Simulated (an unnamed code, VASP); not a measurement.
HfS2 in VASP and in the unnamed code

```
Hf S
1.0
     3.63966    0.00000    0.00000
    -1.81983    3.15204    0.00000
     0.00000    0.00000    6.05556
Hf S
1 2
Direct
  0.00000 0.00000 0.00000
  0.33333 0.66667 0.23605
  0.66667 0.33333 0.76395
```

The cell is a database's computed one.

Alike in both runs: task single point; functional PBE; k mesh 8 × 8 × 5; occupations gaussian, width 0.012 eV; no spin polarisation.

```csv
,VASP,unnamed code
version,VASP 6.6.1,unnamed code
potentials or method,"VASP PAW PBE potentials, release 64 (Hf_pv, S)",unnamed-code PAW
plane-wave cutoff (eV),520,420
valence electrons in the cell,22,38
```

The unnamed code gave:

| Quantity | Value |
| --- | --- |
| gap on the k mesh at the Fermi level (eV) | 1.20 |
| least direct gap on the mesh (eV) | 1.92 |
| pressure (GPa) | 1.9 |
| largest component of the traceless stress (GPa) | 0.56 |
| rms of the force components (eV/Å) | 0.102 |

Estimate VASP's values.

gap on the k mesh at the Fermi level (eV): 1.22; least direct gap on the mesh (eV): 1.93; pressure (GPa): 1.3; largest component of the traceless stress (GPa): 0.64; rms of the force components (eV/Å): 0.070.

Atom by atom the forces differ by 0.032 eV/Å (rms over components). The functional is the same, so the differences come from potentials, cutoffs and numerics. The two sets of potentials don't hold the same shells in valence.

Caveats: spin-orbit coupling is left out, which moves the levels of the heavy elements; this functional lacks dispersion, which binds the layers, so the pressure and a relaxed spacing across them are unreliable; an odd mesh through Γ misses points on the zone boundary, where band edges often lie (VASP); odd divisions of the mesh miss points on the zone boundary, where band edges often lie, so the gap on the mesh can be too wide (unnamed code).

Time and hardware:

|  | VASP | unnamed code |
| --- | --- | --- |
| wall time | not given | 9.4 s |
| run on | 1 core | 2 threads |
| processor | Intel Xeon 6975P-C (Granite Rapids) | Intel Xeon at 2.5 GHz (Skylake/Cascade Lake) |
| launch command | `mpirun -np 1 vasp_std > vasp.out` | `dft run input.yaml --threads 2 --pin off --max-ram 5632MiB --backend cpu --events-out ev --progress --plain --runs-dir out` |

Each time is that of a single run on a shared host, so it is rough. A run may also have computed things that aren't shown. The unnamed code was a development build. These times show the scale of the cost.
